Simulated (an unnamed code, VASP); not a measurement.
## Two plane-wave programs on HBr

```xyz
4
Lattice="3.0600 -2.7200 0.0000 3.0600 2.7200 0.0000 0.0000 0.0000 5.6140" Properties=species:S:1:pos:R:3 pbc="T T T"
H     3.0600   -2.3120    4.6091
H     3.0600    2.3120    1.8021
Br    3.0600   -1.6600   -0.6000
Br    3.0600    1.3600    2.8070
```

Alike in both runs: task single point; functional PBE; dispersion D3(BJ); k mesh 6 × 6 × 4; occupations gaussian, width 0.05 eV; no spin polarisation.

```csv
,VASP,unnamed code
version,VASP 6.6.1,unnamed code
potentials or method,"VASP PAW PBE potentials, release 64 (H, Br)","scalar-relativistic, plane waves, PAW"
plane-wave cutoff (eV),520,420
valence electrons in the cell,16,16
```

VASP gave:

```
gap on the k mesh at the Fermi level (eV) : 4.98
least direct gap on the mesh (eV)         : 4.98
rms of the force components (eV/Å)        : 42.135
```

Which values does the unnamed code return?

gap on the k mesh at the Fermi level (eV): 4.99; least direct gap on the mesh (eV): 4.99; rms of the force components (eV/Å): 43.541.

Atom by atom the forces differ by 1.406 eV/Å (rms over components).

Caveats: forces of over 1 eV/Å show positions far from the minimum, so gaps and moduli don't describe the material at rest. A k mesh can miss the band edges.
